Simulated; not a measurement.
# Ge2Pt: vacancy-rich cells, part 2 of 2

Aim: for Ge2Pt, take atoms out of a supercell and find what the vacancies cost and do.

DFT PBE, scalar-relativistic, plane waves, PAW. Earlier steps stand in the parts before.

## Step 5: Single point of the final cell

input.yaml

```yaml
crystal:
  lattice:
    - [5.836467, -0.017073, -6.194173]
    - [5.836421, -0.015387, 6.194128]
    - [-5.818965, -6.106039, -0.000859]
  atoms:
    - { symbol: Ge, position: [0.7732093522, 0.7775562102, 0.3696594293] }
    - { symbol: Ge, position: [0.5242877231, 0.0307133772, 0.3833471509] }
    - { symbol: Ge, position: [0.2807265313, 0.2742495154, 0.383050992] }
    - { symbol: Ge, position: [0.0279248189, 0.5238292837, 0.3698962573] }
    - { symbol: Ge, position: [0.9716146023, 0.4745065168, 0.618534839] }
    - { symbol: Ge, position: [0.7241642418, 0.7215641563, 0.6184949349] }
    - { symbol: Ge, position: [0.4720108961, 0.9717465629, 0.6316370576] }
    - { symbol: Ge, position: [0.2223060554, 0.2226402372, 0.6317976081] }
    - { symbol: Ge, position: [0.977888403, 0.2310728053, 0.8813544337] }
    - { symbol: Ge, position: [0.7397885594, 0.4900706083, 0.8910504634] }
    - { symbol: Ge, position: [0.4808992947, 0.7278653895, 0.8809900326] }
    - { symbol: Ge, position: [0.1844819796, 0.9347989733, 0.8473224481] }
    - { symbol: Ge, position: [0.7601737633, 0.0401470217, 0.1204441989] }
    - { symbol: Ge, position: [0.2904317117, 0.5103011854, 0.1206568641] }
    - { symbol: Ge, position: [0.0353672576, 0.7854371753, 0.1292320383] }
    - { symbol: Pt, position: [0.9911670818, 0.00920753, 0.0017466335] }
    - { symbol: Pt, position: [0.7502756165, 0.2577811951, 0.9946577922] }
    - { symbol: Pt, position: [0.5077148208, 0.50055204, 0.9946955119] }
    - { symbol: Pt, position: [0.2593273136, 0.7413996831, 0.0017361455] }
    - { symbol: Pt, position: [0.8682225629, 0.1302441866, 0.4999952939] }
    - { symbol: Pt, position: [0.6277082643, 0.3772736903, 0.5107150221] }
    - { symbol: Pt, position: [0.3802155087, 0.6179108648, 0.4997977239] }
    - { symbol: Pt, position: [0.1254225592, 0.8764211515, 0.502086466] }
basis:
  ecutwfc: 420
kpoints:
  mp_grid: { grid: [5, 5, 6] }
hamiltonian:
  xc: pbe
scf:
  occupations: { method: gaussian, width: 0.1 }
  n_extra_bands: 11
output:
  forces: true
  stress: true
  eigenvalues: true
  populations: true
  dos:
    method: { smearing: { sigma: 0.1, scheme: gaussian } }
    projected: true
    de: 0.02
  write_density: true
  write_potential: true
  elf: true
  volumetric_format: npy
```

Command:

```console
dft run input.yaml --threads 4 --pin off --max-ram 9216MiB --backend cpu --events-out ev --progress --plain --runs-dir out
```

The program printed:

```text
Warning: RAYON_NUM_THREADS=4 ignored (pool sized by the plan → 4); use --threads N
scf.n_extra_bands = 11 over 177 filled bands (N_el = 354.0): the run solves 188 bands
Engine: dft, aarch64-unknown-linux-gnu
Pseudopotentials: kind: paw
Pseudopotential: Ge, paw, valence charge 14, recommended cutoff 420 eV (normal), Ge.paw
Pseudopotential: Pt, paw, valence charge 18, recommended cutoff 420 eV (normal), Pt.paw
Functional definition: PBE
  parameter kappa = 0.804
  parameter beta = 0.06672455060314922
  exchange = pbe_x(kappa = kappa, mu = beta*pi^2/3)
  correlation = pbe_c(beta = beta)
Crystal: 23 atoms, lattice volume = 442.659 Å³
Basis set: ecut = 420 eV, 8641 PW (Γ), exchange–correlation on 120×120×120 points (8 copies of the dense FFT grid, shifted against one another)
Bands: 188, of which v1, the nominal top of the filled ones, is band 177 counted from 1 (176 counted from 0)
Symmetry: 1 space group operations
Space group: P1 (ITA 1), of the structure as read, at distance tolerance 7.6e-5 Å
k-points: 76 of 150 (time reversal used)
Non-local potential: Ge, projectors of the file, l = 0: 2, l = 1: 2, l = 2: 3, l = 3: 1
Non-local potential: Pt, projectors of the file, l = 0: 3, l = 1: 2, l = 2: 2, l = 3: 1
PAW form: soft (Blöchl's): semilocal exchange-correlation on the pseudo side does not see the compensation charge
PAW one-centre angular grid: Ge, 590 points (default); XC on 64 Gauss nodes
PAW one-centre angular grid: Pt, 590 points (default); XC on 64 Gauss nodes
Initial density: superposition of atomic densities (neutral atoms: chi_scale 0, normalization atom), corrected by the library's trained network
Initial wavefunctions: pseudopotential atomic-orbital guess
Functional: x = pbe(κ = 0.804, μ = 0.2195149727645171), c = pbe(β = 0.06672455060314922)
SCF iter   1: F=—  HF=-164615.305827 eV  |F-HF|=—  |Δ(HF+E_count)|=         —  Δρ=3.46e-3  dr2=7.12e-2  ethr=1.77e-3  ⟨swp⟩=5.0  Hψ=48798  notcnv=0
preconditioner: auto → LDOS  [metal: Δε(μ)=0.011 eV  Ē_g=16.222 eV  σ=0.100 eV  W_gap=0.06  n_scr=136 (ndim 8)  ℏωp=30.1 eV  f_vac=0.024  D(μ)=8.81/eV (n_scr^D=58)  β→1.0]
SCF iter   2: F=—  HF=-164615.309725 eV  |F-HF|=—  |Δ(HF+E_count)|=   3.90e-3  Δρ=1.55e-3  dr2=1.72e-2  ethr=2.01e-5  ⟨swp⟩=2.0  Hψ=23227  notcnv=0  defer=1
SCF iter   3: F=—  HF=-164615.306826 eV  |F-HF|=—  |Δ(HF+E_count)|=   2.90e-3  Δρ=5.78e-4  dr2=2.58e-3  ethr=4.87e-6  ⟨swp⟩=2.0  Hψ=26796  notcnv=0  defer=1
SCF iter   4: F=—  HF=-164615.306274 eV  |F-HF|=—  |Δ(HF+E_count)|=   5.51e-4  Δρ=1.12e-4  dr2=7.32e-5  ethr=7.27e-7  ⟨swp⟩=2.0  Hψ=26793  notcnv=0  defer=1
SCF iter   5: F=—  HF=-164615.306943 eV  |F-HF|=—  |Δ(HF+E_count)|=   6.68e-4  Δρ=3.14e-5  dr2=8.13e-6  ethr=2.07e-8  ⟨swp⟩=2.0  Hψ=25824  notcnv=0  defer=1
SCF iter   6: F=—  HF=-164615.306943 eV  |F-HF|=—  |Δ(HF+E_count)|=   5.99e-7  Δρ=1.02e-5  dr2=6.38e-7  ethr=2.30e-9  ⟨swp⟩=2.0  Hψ=25881  notcnv=0  defer=1
SCF iter   7: F=-164615.306943 eV  HF=-164615.306943 eV  |F-HF|=1.19e-9  |Δ(HF+E_count)|=   1.84e-7  Δρ=3.18e-6  dr2=7.10e-8  ethr=2.82e-11  ⟨swp⟩=12.0  Hψ=105252  notcnv=0
SCF 1 converged in 7 iterations: F = -164615.306943 eV  dr2 = 7.10e-8
SCF converged after 7 iterations
Free energy (F): -164615.306943 eV
Harris-Foulkes:  -164615.306943 eV  (|F-HF|=1.19e-9)
Internal energy: -164615.262621 eV  (E = F + TS)
E sigma→0 (E₀):  -164615.284782 eV
Entropy (-TS):   -0.044322 eV (-1.927 meV/atom)
Fermi energy:    12.829267 eV
--- Per-component energies (eV) ---
  E_band       = -3869.076255
  E_kinetic    = 6765.933096
  E_local      = -51000.660818  (includes V_loc(G=0)·N_el)
  E_nonlocal   = 7851.130881
  E_hartree    = 21440.531408
  E_xc         = -3229.487587
  E_vxc        = -3393.655383  (∫ρ·V_xc dr)
  E_paw        = -105913.885368  (= ΣΔE_a)
  E_vpaw       = -6972.879929  (= ΣTr[D̂ρ^β])
  E_aug_tail   = 0.006261  (compensation charges beyond the density's cutoff)
  E_ewald      = -40528.830494
  E_smearing   = -0.044322  (= −TS)
  E_closure    = -0.000000  (closes the sum)
  Σ components = -164615.306943   (vs F -164615.306943, Δ=0.00e0)
--- Forces (eV/Å), atoms counted from 1 ---
  atom   1  Ge     0.00390490     0.01171727     0.00296610
  atom   2  Ge    -0.22273278     0.03086171    -0.08993136
  atom   3  Ge    -0.22200316     0.03162650     0.07903131
  atom   4  Ge    -0.00714912     0.02781926     0.00789646
  atom   5  Ge     0.06255805    -0.08908479    -0.00219577
  atom   6  Ge     0.06565439    -0.09606008    -0.01309512
  atom   7  Ge     0.14614162    -0.00092360    -0.05317918
  atom   8  Ge     0.13424457     0.00852466     0.06801630
  atom   9  Ge     0.12788075     0.09852213     0.01298352
  atom  10  Ge     0.02103986    -0.00902117    -0.00820341
  atom  11  Ge     0.12588951     0.09148022    -0.00902005
  atom  12  Ge     0.00443242     0.09663737    -0.00601433
  atom  13  Ge    -0.06345598    -0.12156665    -0.08843622
  atom  14  Ge    -0.06675436    -0.11179011     0.09771993
  atom  15  Ge     0.00498346    -0.06472149    -0.00166858
  atom  16  Pt    -0.06635869    -0.04598247     0.04696435
  atom  17  Pt    -0.07646032     0.03205482    -0.03013651
  atom  18  Pt    -0.08245638     0.03731420     0.02552035
  atom  19  Pt    -0.07297372    -0.04850090    -0.03795040
  atom  20  Pt     0.06816285     0.07298171     0.07439059
  atom  21  Pt     0.11821927     0.03006808     0.00033458
  atom  22  Pt     0.06906941     0.07258792    -0.07703682
  atom  23  Pt    -0.07180965    -0.05447986     0.00104606
  max |Σ_I F_I| component: 6.47e-5 eV/Å
--- Stress (GPa, compression-positive) ---
       -0.493275      -0.106686      -0.005327
       -0.106685       0.553186      -0.008365
       -0.005327      -0.008365      -0.450244
  P = ⅓ Tr σ = -0.1301 GPa (-1.301 kbar)
--- Band table (eV; the first three rows and the last of 76) ---
  k-point 0: bands = ["-85.9051", "-85.8806", "-85.8796", "-85.8607", "-85.8604", "-85.7035", "-85.6964", "-85.6765", "-40.2638", "-40.2003", "-40.1979", "-40.1781", "-40.1763", "-40.1177", "-40.0984", "-40.0893", "-40.0861", "-40.0730", "-40.0664", "-40.0576", "-40.0479", "-40.0434", "-40.0426", "-40.0322", "-40.0304", "-40.0293", "-39.9361", "-39.9180", "-39.9173", "-39.8539", "-39.8256", "-39.7932", "-12.0489", "-12.0215", "-11.9722", "-11.8949", "-11.8818", "-11.7562", "-11.7311", "-11.7278", "-11.7277", "-11.7068", "-11.7056", "-11.7049", "-11.7015", "-11.6950", "-11.6879", "-11.6820", "-11.6760", "-11.6730", "-11.6707", "-11.6674", "-11.6667", "-11.6651", "-11.6629", "-11.6624", "-11.6566", "-11.6523", "-11.6519", "-11.6468", "-11.6427", "-11.6402", "-11.6371", "-11.6345", "-11.6317", "-11.6280", "-11.6269", "-11.6260", "-11.6247", "-11.6203", "-11.6183", "-11.6147", "-11.6135", "-11.6124", "-11.6110", "-11.6102", "-11.6052", "-11.6047", "-11.6039", "-11.6034", "-11.5988", "-11.5982", "-11.5973", "-11.5967", "-11.5945", "-11.5873", "-11.5781", "-11.5595", "-11.5553", "-11.5544", "-11.5510", "-11.5486", "-11.5477", "-11.5466", "-11.5425", "-11.5424", "-11.5385", "-11.5332", "-11.5320", "-11.5305", "-11.5259", "-11.5228", "-11.5211", "-11.4901", "-11.4892", "-11.4776", "-11.4752", "0.8578", "3.0399", "3.1454", "3.2148", "3.2909", "3.5171", "3.8435", "3.8960", "3.9392", "3.9860", "4.1176", "4.5880", "4.8159", "5.1850", "5.3559", "6.4339", "7.2865", "7.3794", "7.5659", "7.6085", "7.8021", "7.8548", "7.8692", "7.9831", "8.1484", "8.2663", "8.2712", "8.3369", "8.4977", "8.5384", "8.7628", "8.9162", "8.9964", "9.0421", "9.0444", "9.0626", "9.0949", "9.1386", "9.1599", "9.3854", "9.4237", "9.4551", "9.4730", "9.5057", "9.5527", "9.6087", "9.6787", "9.6999", "9.7200", "9.8145", "9.8417", "9.8802", "10.3266", "10.4170", "10.4939", "10.5103", "10.6986", "11.0316", "11.3718", "11.5405", "11.5819", "11.6345", "11.8952", "11.9739", "12.2158", "12.3059", "12.3629", "12.3749", "12.4589", "13.0443", "13.0954", "13.2411", "13.3356", "13.3499", "13.8192", "14.0101", "14.0120", "14.4528", "14.9295", "15.0449", "15.2801"]
[... 3 lines left out ...]
--- Löwdin populations: 23 sites ---
  site symbol       q [e]
     0     Ge     14.1197
     1     Ge     14.1313
     2     Ge     14.1314
     3     Ge     14.1194
     4     Ge     14.1423
     5     Ge     14.1424
     6     Ge     14.1319
     7     Ge     14.1317
     8     Ge     14.0806
     9     Ge     14.0280
    10     Ge     14.0812
    11     Ge     14.0504
    12     Ge     14.1537
    13     Ge     14.1543
    14     Ge     14.1317
    15     Pt     17.6220
    16     Pt     17.6622
    17     Pt     17.6613
    18     Pt     17.6222
    19     Pt     17.6192
    20     Pt     17.6675
    21     Pt     17.6193
    22     Pt     17.6079
  spilling = 0.003357 (of n_electrons = 354.000000)
```

It took 5.8 min on 4 threads of Arm Neoverse V2, shared host; peak memory 5 GiB.

Site by site:

```tsv
atom	Löwdin electrons
Ge1	14.12
Ge2	14.13
Ge3	14.13
Ge4	14.12
Ge5	14.14
Ge6	14.14
Ge7	14.13
Ge8	14.13
Ge9	14.08
Ge10	14.03
Ge11	14.08
Ge12	14.05
Ge13	14.15
Ge14	14.15
Ge15	14.13
Pt16	17.62
Pt17	17.66
Pt18	17.66
Pt19	17.62
Pt20	17.62
Pt21	17.67
Pt22	17.62
Pt23	17.61
```

The Löwdin counts miss 1.19 of the 354 electrons, which the atomic orbitals do not span, so they are no charges.

From dos.tsv and pdos.tsv, broadened by 0.1 eV: states an atom by window (eV from the Fermi level), up to where the solved bands end:

```tsv
from	to	total	Pt 5d	Ge 4p	Ge 4s	Pt 6s	Pt 5p
-8	-7	0.310	0.072	0.042	0.181	0.013	0.001
-7	-6	0.030	0.005	0.008	0.014	0.002	0.000
-6	-5	0.473	0.219	0.194	0.019	0.037	0.001
-5	-4	1.036	0.681	0.293	0.026	0.028	0.002
-4	-3	1.385	1.119	0.188	0.040	0.026	0.001
-3	-2	0.835	0.593	0.167	0.048	0.016	0.002
-2	-1	0.517	0.178	0.267	0.043	0.016	0.002
-1	0	0.511	0.141	0.308	0.033	0.014	0.002
0	1	0.341	0.066	0.220	0.030	0.011	0.001
```

The projections are the largest ones alone and need not add up to the total; deeper states lie under the table's range.

Density in a lattice plane of the grid's cell (edges 8.51 and 8.43 Å, at 0.490 of the third edge), which holds Ge and Pt.

Values in e/Å³, 12 rows by 12 columns:
```
 0.07  0.09  0.14  0.15  0.32  3.46  5.34  0.68  1.15 32.76  1.14  0.13
 0.08  0.13  0.12  0.10  0.21  0.48  0.32  0.29  2.69  4.21  0.28  0.07
 0.42  0.38  0.14  0.07  0.10  0.12  0.10  0.17  0.41  0.37  0.15  0.15
19.07  0.74  0.09  0.05  0.07  0.09  0.08  0.20  0.71  0.64  0.29  1.27
 4.51  0.29  0.08  0.08  0.15  0.20  0.18  0.62  2.24  0.68  0.40  5.49
 0.44  0.30  0.17  0.22  0.57  0.50  0.27  0.60  0.71  0.25  0.23  0.45
 1.36  1.78  0.34  0.52  1.34  0.48  0.17  0.19  0.13  0.08  0.09  0.27
21.72  1.56  0.27  0.46  0.51  0.18  0.08  0.06  0.04  0.03  0.09  0.72
 0.74  0.19  0.13  0.27  0.39  0.20  0.07  0.05  0.05  0.05  0.16  0.57
 0.11  0.06  0.18  1.42  4.80  0.37  0.18  0.22  0.15  0.10  0.17  0.20
 0.05  0.10  0.50 19.22  3.47  0.46  2.13  2.56  0.35  0.17  0.19  0.12
 0.06  0.12  0.36  0.62  0.37  2.20 11.33  4.48  0.40  0.57  0.50  0.16
```
Columns run along the first of these edges and rows up along the second, over one cell in 12 and 12 even steps from the bottom left corner. Atoms in the plane (fractional): Ge at (0.97, 0.62), Ge at (0.74, 0.89), Pt at (0.51, 0.99).

ELF in the same plane.

Values, 12 rows by 12 columns:
```
0.06 0.14 0.25 0.24 0.27 0.57 0.61 0.33 0.35 0.02 0.34 0.31
0.12 0.27 0.20 0.13 0.26 0.33 0.30 0.45 0.20 0.16 0.40 0.08
0.37 0.42 0.28 0.08 0.15 0.18 0.15 0.30 0.41 0.41 0.23 0.28
0.03 0.36 0.20 0.04 0.10 0.12 0.10 0.28 0.36 0.33 0.40 0.31
0.15 0.49 0.14 0.14 0.28 0.28 0.22 0.30 0.46 0.30 0.48 0.12
0.70 0.52 0.37 0.35 0.33 0.28 0.24 0.28 0.33 0.35 0.42 0.44
0.35 0.26 0.48 0.30 0.37 0.28 0.22 0.26 0.26 0.16 0.22 0.58
0.02 0.28 0.42 0.31 0.31 0.28 0.12 0.08 0.06 0.04 0.24 0.38
0.37 0.33 0.21 0.39 0.47 0.41 0.17 0.09 0.10 0.09 0.34 0.42
0.24 0.08 0.39 0.32 0.14 0.43 0.34 0.27 0.24 0.15 0.29 0.41
0.08 0.24 0.41 0.03 0.21 0.46 0.46 0.52 0.28 0.24 0.30 0.23
0.09 0.29 0.35 0.35 0.43 0.44 0.67 0.59 0.38 0.36 0.37 0.36
```
Columns run along the first of these edges and rows up along the second, over one cell in 12 and 12 even steps from the bottom left corner. Atoms in the plane (fractional): Ge at (0.97, 0.62), Ge at (0.74, 0.89), Pt at (0.51, 0.99).

Both are smooth fields of the valence electrons: close to the nuclei they are not physical.

Maxima of ELF outside the ion cores: 0.75 on the Ge–Ge line, 1.3 Å from Ge; 0.57 beside Ge, off the lines to its neighbours, 1.2 Å from Ge; 0.54 on the Ge–Pt line, 1.1 Å from Ge.

In this step's main run the largest force is 0.24 eV/Å and the pressure -0.1 GPa.

Local order, counting as bonded all pairs within 1.2 times the summed covalent radii:

```tsv
atom → neighbour	mean count	mean length (Å)	spread (Å)
Ge → Ge	0.93	2.56	0.02
Ge → Pt	3.00	2.54	0.03
Pt → Ge	5.62	2.54	0.03
Pt → Pt	1.75	3.07	0.07
```

Coordination numbers: Ge 3-fold × 1, 4-fold × 14; Pt 7-fold × 5, 8-fold × 3.

Angles between such bonds (mean ± spread): 110 ± 18° at Ge.

| Item | Value |
| --- | --- |
| energy a vacancy, Ge to its standard state (eV) | 1.76 |
| cell volume over the perfect cell's (ratio) | 1.010 |
| gap on the mesh (eV) | 0.00 |
| mean shift from the ideal sites (Å) | 0.13 |

## Step 6: What came out

What follows sums up all 2 parts.

```
                            quantity                                                                                                                                                           value
1 of 16 Ge atoms taken out at random  energy a vacancy, Ge to its standard state 1.76 eV; cell volume over the perfect cell's 1.010; gap on the mesh 0.00 eV; mean shift from the ideal sites 0.13 Å
```

A vacancy costs 1.76 eV; the figure has no correction for the functional's error on the elemental reference. Each cell is a single random draw in a small box, so another draw can give other numbers, unless the sites drawn are alike by symmetry. The crystal stands on its own mesh, so a few meV/atom of the differences may come from the meshes. These runs have no spin-orbit coupling; with Pt it would split and shift bands.
